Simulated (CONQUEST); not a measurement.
# LaS (Fm-3m) in CONQUEST: further runs, part 2 of 2

CONQUEST 1.3.

## Step 3: Single point, LDA, collinear spin, ferrimagnetic start

Contents of Conquest_input:

```
IO.Title LaS
IO.Coordinates coords.dat
IO.FractionalAtomicCoords T
IO.Iprint 2
IO.Iprint_init 1
General.NumberOfSpecies 3
General.PseudopotentialType hamann
General.DistanceUnits A
General.FunctionalType 3
General.DifferentFunctional T
AtomMove.TypeOfRun static
AtomMove.FullStress T
Grid.GridCutoff 80
DM.SolutionMethod diagon
Diag.MPMesh T
Diag.GammaCentred T
Diag.MPMeshX 6
Diag.MPMeshY 6
Diag.MPMeshZ 4
Diag.kT 0.00367493
minE.SCTolerance 1e-6
SC.MaxIters 100
IO.AtomChargeOutput T
Spin.SpinPolarised T
Spin.FixSpin F
SC.LinearMixingFactor 0.3
SC.MaxPulay 8
IO.DumpChargeDensity T
%block ChemicalSpeciesLabel
1 138.910 La_1
2 138.910 La_2
3 32.070 S
%endblock
%block La_1
Atom.SpinNeUp 5.7500
Atom.SpinNeDn 5.2500
%endblock
%block La_2
Atom.SpinNeUp 5.3750
Atom.SpinNeDn 5.6250
%endblock
%block S
Atom.SpinNeUp 3.0000
Atom.SpinNeDn 3.0000
%endblock
```

Contents of coords.dat:

```
    4.1394030970     0.0000000000     0.0000000000
    0.0000000000     4.1394030970     0.0000000000
    0.0000000000     0.0000000000     5.8540000000
4
  0.0000000000   0.0000000000   0.0000000000 1 T T T
  0.5000000000   0.5000000000   0.5000000000 2 T T T
  0.0000000000   0.0000000000   0.5000000000 3 T T T
  0.5000000000   0.5000000000   0.0000000000 3 T T T
```

Potentials or basis: PseudoDojo NC PBEsol, DZP, grid cutoff 80 Ha.

Started as:

```
> Conquest
```

The program printed:

```text
Simulation cell dimensions:     4.1394 A  x     4.1394 A  x     5.8540 A

      Atomic coordinates (A )
         Atom         X         Y         Z  Species
            1    0.0000    0.0000    0.0000        1
            2    3.9112    3.9112    5.5312        2
            3    0.0000    0.0000    5.5312        3
            4    3.9112    3.9112    0.0000        3

         Monkhorst-Pack mesh:   6 x   6 x   4 gamma-centred
        This calculation includes non-local pseudopotentials,
         with a maximum core radius of      7.86147460

    Job title: LaS
    Job to be run: static calculation

    Ground state search:
      Support functions represented with PAO basis
      1:1 PAO to SF mapping
      Spin-polarised electrons; population difference free
      Solving for the K matrix using diagonalisation
      Using Fermi-Dirac smearing

    Integration grid size:     32 x   32 x   48

    Integration grid spacing:  0.129 A  x 0.129 A  x 0.122 A

    Number of species:  3
    --------------------------------------------------------
    |   #  mass (au)  Charge (e)  SF Rad (A )  NSF  Label  |
    --------------------------------------------------------
    |   1    138.910      11.000        4.398   33  La_1   |
    |   2    138.910      11.000        4.398   33  La_2   |
    |   3     32.070       6.000        3.363   13  S      |
    --------------------------------------------------------
          SCF tolerance:                 0.00000100
          SCF iterations:               100

    The functional used will be LSDA PW92

           radial cut-off to be used is taken to be max PAO cut-off radius for this species:    7.861475

           greatest ang. mom. for making density from PAOs:  3

           radial cut-off to be used is taken to be max PAO cut-off radius for this species:    7.861475

           greatest ang. mom. for making density from PAOs:  3

           radial cut-off to be used is taken to be max PAO cut-off radius for this species:    6.083497

           greatest ang. mom. for making density from PAOs:  2
    Minimum blocs/proc is      768. Maximum blocs/proc is      768
    set_atom_dens: In set_atomic_density, electrons (spin=1):      17.125000000000
    set_atom_dens: In set_atomic_density, electrons (spin=2):      16.875000000000
 matrix_size & matrix_size_padH =           92          92

    Screened ion int: energy:     -65.945388222806 Ha

    new_SC_potl: Starting.  Tolerance:  0.10000E-05

    PulayMixSC: Starting Pulay mixing, A_up =  0.300 A_dn =  0.300
    PulayMixSC: Spin populations are to be relaxed.
          Harris-Foulkes Energy            :       -92.564571697443256 Ha
          GroundState Energy (E-(1/2)TS)   :       -92.565730227223952 Ha
          Free Energy (E-TS)               :       -92.566888757004634 Ha
          DFT Total Energy                 :       -92.550230830347900 Ha
          Total number of electrons        :        33.999999999999829
          Number of electrons spin up      :        17.124999999999424
          Number of electrons spin down    :        16.875000000000409
          Spin polarisation (NeUP - NeDN)  :         0.249999999999016
    PulayMixSC: Pulay iteration     1 residual:              0.18897E-02
          Harris-Foulkes Energy            :       -92.559393418512087 Ha
          GroundState Energy (E-(1/2)TS)   :       -92.560585695565265 Ha
          Free Energy (E-TS)               :       -92.561777972618444 Ha
          DFT Total Energy                 :       -92.558803826718986 Ha
          Total number of electrons        :        34.000026310266897
          Number of electrons spin up      :        17.092838203515278
          Number of electrons spin down    :        16.907188106751619
          Spin polarisation (NeUP - NeDN)  :         0.185650096763659
    PulayMixSC: Pulay iteration     2 residual:              0.11716E-02
          Harris-Foulkes Energy            :       -92.559149261682222 Ha
          GroundState Energy (E-(1/2)TS)   :       -92.560339497039337 Ha
          Free Energy (E-TS)               :       -92.561529732396451 Ha
          DFT Total Energy                 :       -92.559150685855073 Ha
          Total number of electrons        :        34.000056849300989
          Number of electrons spin up      :        17.056348170885926
          Number of electrons spin down    :        16.943708678415060
          Spin polarisation (NeUP - NeDN)  :         0.112639492470866
    PulayMixSC: Pulay iteration     3 residual:              0.65529E-03
          Harris-Foulkes Energy            :       -92.559234509515051 Ha
          GroundState Energy (E-(1/2)TS)   :       -92.560413783268672 Ha
          Free Energy (E-TS)               :       -92.561593057022293 Ha
          DFT Total Energy                 :       -92.559211670314426 Ha
          Total number of electrons        :        34.000092131705152
          Number of electrons spin up      :        17.011163966856763
          Number of electrons spin down    :        16.988928164848389
          Spin polarisation (NeUP - NeDN)  :         0.022235802008375
    PulayMixSC: Pulay iteration     4 residual:              0.94789E-04
          Harris-Foulkes Energy            :       -92.559213532838100 Ha
          GroundState Energy (E-(1/2)TS)   :       -92.560397900624437 Ha
          Free Energy (E-TS)               :       -92.561582268410774 Ha
          DFT Total Energy                 :       -92.559213407257943 Ha
          Total number of electrons        :        34.000092918316980
          Number of electrons spin up      :        17.004528111055226
          Number of electrons spin down    :        16.995564807261751
          Spin polarisation (NeUP - NeDN)  :         0.008963303793475
    PulayMixSC: Pulay iteration     5 residual:              0.24490E-04
          Harris-Foulkes Energy            :       -92.559216046922018 Ha
          GroundState Energy (E-(1/2)TS)   :       -92.560399690334222 Ha
          Free Energy (E-TS)               :       -92.561583333746427 Ha
          DFT Total Energy                 :       -92.559214401848820 Ha
          Total number of electrons        :        34.000091382575249
          Number of electrons spin up      :        17.000761327443989
          Number of electrons spin down    :        16.999330055131260
          Spin polarisation (NeUP - NeDN)  :         0.001431272312729
    PulayMixSC: Pulay iteration     6 residual:              0.13884E-04
          Harris-Foulkes Energy            :       -92.559214928600056 Ha
          GroundState Energy (E-(1/2)TS)   :       -92.560398803414728 Ha
          Free Energy (E-TS)               :       -92.561582678229414 Ha
          DFT Total Energy                 :       -92.559214917583020 Ha
          Total number of electrons        :        34.000091241028684
          Number of electrons spin up      :        17.000399116167834
          Number of electrons spin down    :        16.999692124860847
          Spin polarisation (NeUP - NeDN)  :         0.000706991306988
    PulayMixSC: Pulay iteration     7 residual:              0.22686E-05
          Harris-Foulkes Energy            :       -92.559214967367481 Ha
          GroundState Energy (E-(1/2)TS)   :       -92.560398850439782 Ha
          Free Energy (E-TS)               :       -92.561582733512083 Ha
          DFT Total Energy                 :       -92.559214961225891 Ha
          Total number of electrons        :        34.000091193284170
          Number of electrons spin up      :        17.000208473519265
          Number of electrons spin down    :        16.999882719764905
          Spin polarisation (NeUP - NeDN)  :         0.000325753754360
    PulayMixSC: Pulay iteration     8 residual:              0.11399E-05
          Harris-Foulkes Energy            :       -92.559214876688969 Ha
          GroundState Energy (E-(1/2)TS)   :       -92.560398784023164 Ha
          Free Energy (E-TS)               :       -92.561582691357358 Ha
          DFT Total Energy                 :       -92.559214876415751 Ha
          Total number of electrons        :        34.000091303520144
          Number of electrons spin up      :        17.000080851551459
          Number of electrons spin down    :        17.000010451968684
          Spin polarisation (NeUP - NeDN)  :         0.000070399582775
    PulayMixSC: Pulay iteration     9 residual:              0.30244E-06
    PulayMixSC: Reached SCF tolerance of  0.30244E-06 after      9 iterations
      | Number of electrons (u/d)=        17.000081       17.000010
      |* band energy as 2Tr[K.H] =       -22.073473906552636 Ha
      |  screened ion-ion energy =       -65.945388222805690 Ha
      |  Ha correction           =        -0.137820747681817 Ha
      |  XC correction           =        -4.402534484199965 Ha
      | GS Energy as E-(1/2)TS   =       -92.560398784023164 Ha
      | Free Energy as E-TS      =       -92.561582691357358 Ha
      |* Harris-Foulkes energy   =       -92.559214876688969 Ha
      |* DFT total energy        =       -92.559214876415751 Ha
      |  estimated accuracy      =        -0.000000000273218 Ha

    force: Forces on atoms (Ha/A )
    force:  Atom   X              Y              Z
    force:     1  -0.0000000000  -0.0000000000   0.0000000000
    force:     2  -0.0000000000  -0.0000000000  -0.0000000000
    force:     3  -0.0000000000  -0.0000000000   0.0000000000
    force:     4  -0.0000000000  -0.0000000000   0.0000000000

    force: Maximum force :        0.00000000(Ha/A ) on atom         1 in z direction
    force: Force Residual:        0.00000000 Ha/A
    force: Total stress:          2.62131924     0.00000000     0.00000000 GPa
                             0.00000000     2.62131924     0.00000000
                             0.00000000     0.00000000     2.75909234
    force: Average pressure:     -2.66724361 GPa

    force: Finished force
    get_E_and_F: Change in energy during last step of electronic optimisation:  0.90679E-07

    BIBLIOGRAPHY: Please consider citing the following references in the conquest.bib file

    CONQUEST:         Bowler2002pt, Miyazaki2004, Nakata2020
    Basis:            Bowler2019
    DM:               Bowler:2006xr
    Pseudopotentials: Hamann2013, Bowler2019
    XC functional:    Perdew1992

    Warnings written to file Conquest_warnings; please check
```

What came out:

- Free energy: -2518.7290 eV
- Pressure: -2.7 GPa
- Band gap on the k mesh: none (metal or under the smearing width)
- Net moment: 0.00 μB per cell
- Mulliken charges: La +0.54; S -0.54 e

Caveat: the log labels positions in bohr as Å; the potentials were made for another functional, which shifts forces and pressure; Mulliken charges move with the basis; the basis of atomic orbitals isn't converged, which shifts pressures, moduli and gaps.

## Step 4: Single point, LDA (atoms moved at random, drawn with an rms of 0.15 Å)

Contents of Conquest_input:

```
IO.Title LaS
IO.Coordinates coords.dat
IO.FractionalAtomicCoords T
IO.Iprint 2
IO.Iprint_init 1
General.NumberOfSpecies 2
General.PseudopotentialType hamann
General.DistanceUnits A
General.FunctionalType 3
General.DifferentFunctional T
AtomMove.TypeOfRun static
AtomMove.FullStress T
Grid.GridCutoff 120
DM.SolutionMethod diagon
Diag.MPMesh T
Diag.GammaCentred T
Diag.MPMeshX 5
Diag.MPMeshY 5
Diag.MPMeshZ 4
Diag.kT 0.00099223
minE.SCTolerance 1e-6
SC.MaxIters 100
IO.AtomChargeOutput T
IO.DumpChargeDensity T
IO.DumpTotPot T
%block ChemicalSpeciesLabel
1 138.910 La
2 32.070 S
%endblock
```

Contents of coords.dat:

```
    4.1394030970     0.0000000000     0.0000000000
    0.0000000000     4.1394030970     0.0000000000
    0.0000000000     0.0000000000     5.8540000000
4
  0.0233565000   0.9593225000   0.9771825000 1 T T T
  0.5233565000   0.4593225000   0.4771825000 1 T T T
  0.4776855000   0.4979925000   0.0046285000 2 T T T
  0.9776855000   0.9979925000   0.5046285000 2 T T T
```

Potentials or basis: PseudoDojo NC PBEsol, DZP, grid cutoff 120 Ha.

Started as:

```
> Conquest
```

It converged, with:

```
Free energy            : -2518.1337 eV
Pressure               : 0.1 GPa
Largest force          : 1.944 eV/Å
Band gap on the k mesh : none (metal or under the smearing width)
Mulliken charges       : La +0.58; S -0.58 e
```

Forces on the atoms (eV/Å):
```
La  -1.213  1.063  1.074
La  -1.213  1.063  1.074
S    1.231 -1.053 -1.074
S    1.231 -1.053 -1.074
```

Caveat: the log labels positions in bohr as Å; the potentials were made for another functional, which shifts forces and pressure; Mulliken charges move with the basis; the basis of atomic orbitals isn't converged, which shifts pressures, moduli and gaps. Spin-orbit coupling is left out, which matters for the levels of La.

## Step 5: Single point, LDA-VWN (volume scaled by 0.88)

Contents of Conquest_input:

```
IO.Title LaS
IO.Coordinates coords.dat
IO.FractionalAtomicCoords F
IO.Iprint 2
IO.Iprint_init 1
General.NumberOfSpecies 2
General.PseudopotentialType hamann
General.FunctionalType -1007
General.DifferentFunctional T
AtomMove.TypeOfRun static
AtomMove.FullStress T
Grid.GridCutoff 100
DM.SolutionMethod diagon
Diag.MPMesh T
Diag.GammaCentred T
Diag.MPMeshX 4
Diag.MPMeshY 4
Diag.MPMeshZ 3
Diag.kT 0.00367493
minE.SCTolerance 1e-6
SC.MaxIters 100
IO.AtomChargeOutput T
IO.DumpChargeDensity T
IO.DumpTotPot T
%block ChemicalSpeciesLabel
1 138.910 La
2 32.070 S
%endblock
```

Contents of coords.dat:

```
    7.4960212898     0.0000000000     0.0000000000
    0.0000000000     7.4960212898     0.0000000000
    0.0000000000     0.0000000000    10.6009749729
4
  0.0000000000   0.0000000000   0.0000000000 1 T T T
  3.7480106449   3.7480106449   5.3004874864 1 T T T
  0.0000000000   0.0000000000   5.3004874864 2 T T T
  3.7480106449   3.7480106449   0.0000000000 2 T T T
```

Potentials or basis: PseudoDojo NC PBEsol, SZ, grid cutoff 100 Ha.

Started as:

```
> Conquest
```

It converged, with:

```yaml
Free_energy: -2514.8599 eV
Pressure: 21.0 GPa
Band_gap_on_the_k_mesh: none (metal or under the smearing width)
Mulliken_charges: La +0.51; S -0.51 e
```

Caveat: the k mesh is coarse (spacing up to 0.40 Å⁻¹), so the values aren't converged; the potentials were made for another functional, which shifts forces and pressure; the atomic basis is small; Mulliken charges move with the basis; the basis of atomic orbitals isn't converged, which shifts pressures, moduli and gaps; the run breaks the cell's symmetry a little. Spin-orbit coupling is left out, which matters for the levels of La.

## Step 6: Overview

| level | potentials or basis | spin | cell | k mesh | smearing | mesh quality | gap on the mesh (eV) | pressure (GPa) |
| --- | --- | --- | --- | --- | --- | --- | --- | --- |
| LDA | PseudoDojo NC PBEsol, DZP, grid cutoff 80 Ha | collinear, ferrimagnetic start | as given | 6 × 6 × 4 | fermi-dirac 0.1 eV | not flagged | none | -2.7 |
| LDA | PseudoDojo NC PBEsol, DZP, grid cutoff 120 Ha | off | atoms moved at random, drawn with an rms of 0.15 Å | 5 × 5 × 4 | fermi-dirac 0.027 eV | not flagged | none | 0.1 |
| LDA-VWN | PseudoDojo NC PBEsol, SZ, grid cutoff 100 Ha | off | volume scaled by 0.88 | 4 × 4 × 3 | fermi-dirac 0.1 eV | coarse | none | 21.0 |

Alike in all rows: task single point.

Caveats: some runs use coarse meshes; the potentials were made for another functional, which shifts forces and pressure; the basis of atomic orbitals isn't converged, which shifts pressures, moduli and gaps; the atomic basis is small (some runs); the run breaks the cell's symmetry a little (some runs).

Total energies depend on the potentials used, so only differences within one code and one set of settings carry meaning.
